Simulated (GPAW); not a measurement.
TiSi:

```
CELL_PARAMETERS angstrom
1.81618 -2.11762 0.00000
1.81618 2.11762 0.00000
0.00000 0.00000 3.80393
ATOMIC_POSITIONS crystal
Ti 0.50000 0.50000 0.00000
Si 0.00000 0.00000 0.50000
```

The cell comes from a database or a generator and needn't be the stable form of this composition.

* Program: GPAW 26.7.0
* Task: relaxation of cell and atoms
* Functional: PBE
* Dispersion: D3
* Potentials or basis: GPAW PAW data sets (gpaw-data 1.2.1)
* Cutoff: 600 eV
* Basis: pw
* k mesh: 7 × 7 × 5
* Occupations: fermi-dirac, width 0.05 eV
* Spin: no spin polarisation

At the start: pressure -5.2 GPa; volume 14.63 Å³/atom.

**Question.** Where does the relaxation end?

**Answer.** Over 31 steps the energy falls by 10.3 meV/atom and the volume is 14.02 Å³/atom (-4.1 %); space group Cmmm (No. 65, to 0.05 Å).

Step by step:
```csv
step,energy change (eV),largest force (eV/Å),pressure (GPa),volume (Å³)
1,0.0000,0.0000,-5.18,29.26
2,-0.0059,0.0000,-4.30,29.05
3,-0.0137,0.0000,-2.61,28.68
4,-0.0179,0.0000,-0.36,28.21
5,-0.0160,0.0000,1.89,27.78
6,-0.0163,0.0000,1.79,27.79
7,-0.0169,0.0000,1.59,27.83
8,-0.0176,0.0000,1.31,27.87
9,-0.0186,0.0000,0.97,27.93
10,-0.0193,0.0000,0.58,28.00
11,-0.0199,0.0000,0.17,28.07
12,-0.0204,0.0000,-0.22,28.14
13,-0.0206,0.0000,-0.57,28.20
14,-0.0206,0.0000,-0.56,28.20
15,-0.0206,0.0000,-0.55,28.20
16,-0.0206,0.0000,-0.52,28.19
17,-0.0206,0.0000,-0.49,28.19
18,-0.0206,0.0000,-0.46,28.18
19,-0.0206,0.0000,-0.41,28.17
20,-0.0206,0.0000,-0.36,28.16
21,-0.0207,0.0000,-0.30,28.15
22,-0.0206,0.0000,-0.23,28.14
23,-0.0206,0.0000,-0.15,28.12
24,-0.0206,0.0000,-0.06,28.10
25,-0.0206,0.0000,0.03,28.08
26,-0.0205,0.0000,0.12,28.06
27,-0.0205,0.0000,0.19,28.05
28,-0.0205,0.0000,0.23,28.04
29,-0.0206,0.0000,0.23,28.03
30,-0.0206,0.0000,0.19,28.04
31,-0.0207,0.0000,0.11,28.05
```

Final structure:
```
CELL_PARAMETERS angstrom
1.81366 -2.04563 0.00000
1.81366 2.04563 0.00000
0.00000 0.00000 3.77996
ATOMIC_POSITIONS crystal
Ti 0.50000 0.50000 0.00000
Si 0.00000 0.00000 0.50000
```

Caveat: the real-space grid changes only in steps as the cell moves; pairwise dispersion overbinds metals, which lowers pressure and volume.

The PBE+D3 cell relaxation behind this (2 atoms in its input) took 2.3 min on one thread of Intel Xeon 6975P-C (Granite Rapids). The host was shared, so the time is rough.
